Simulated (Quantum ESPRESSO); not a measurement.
Runs of Quantum ESPRESSO 7.5 on PdPt. The structure is trigonal, space group R-3m (No. 166). The conventional cell has a = 2.767 Å, b = 2.767 Å, c = 13.681 Å, α = 90.00°, β = 90.00°, γ = 120.00°. Pt (site symmetry -3m) has 6 Pt at 2.77 Å and 6 Pd at 2.78 Å as nearest neighbours. Pd (site symmetry -3m) has 6 Pd at 2.77 Å and 6 Pt at 2.78 Å as nearest neighbours. The cell comes from a database or a generator and needn't be the stable form of this composition.

| task | level | potentials or basis | cell | form of the LDA correlation | gap on the mesh (eV) | pressure (GPa) | V0 of scaled cells (Å³/atom) | B0 (GPa) |
| --- | --- | --- | --- | --- | --- | --- | --- | --- |
| single point | PBEsol | GBRV 1.5 PBEsol | as given | - | none | -6.0 | - | - |
| equation of state | PBEsol | GBRV 1.5 PBEsol | as given | - | - | - | 14.76 | (a) |
| band structure | PBEsol | GBRV 1.5 PBEsol | as given | - | none | -6.0 | - | - |
| single point | PBEsol | GBRV 1.5 PBEsol | atoms moved at random, drawn with an rms of 0.05 Å | - | none | -5.9 | - | - |
| equation of state | LDA | GBRV 1.5 LDA | as given | PZ81 | - | - | 14.45 | 272 |

Alike in all rows: no spin polarisation; k mesh 11 × 11 × 11; cutoff (eV) 612; smearing fermi-dirac 0.05 eV.

Problem. Estimate the missing entries.

Solution. (a) 249.

Caveats: the cell was scaled at fixed shape and fractional positions, which overstates the stiffness of a crystal with free parameters, most of all of layers and chains (some runs); spin-orbit coupling is left out, which moves the levels of the heavy elements (some runs).

A k mesh can miss the band edges, and the runs leave out spin-orbit coupling on Pd, Pt.

A gap of «none» marks a metal or a gap under the smearing width.

Wall times with 2 atoms in the input: PBEsol band structure, 47 s; PBEsol single point (2 runs), 47 s to 2.6 min each; PBEsol equation of state, 4 min; LDA equation of state, 4.1 min. They ran on 2 MPI ranks of Intel Xeon 6975P-C (Granite Rapids). Launch command of the longest: `OMP_NUM_THREADS=1 mpirun -n 2 pw.x -nk 2 -in pw.in > pw.out`. This isn't a like-for-like benchmark. The hosts were shared with other jobs.
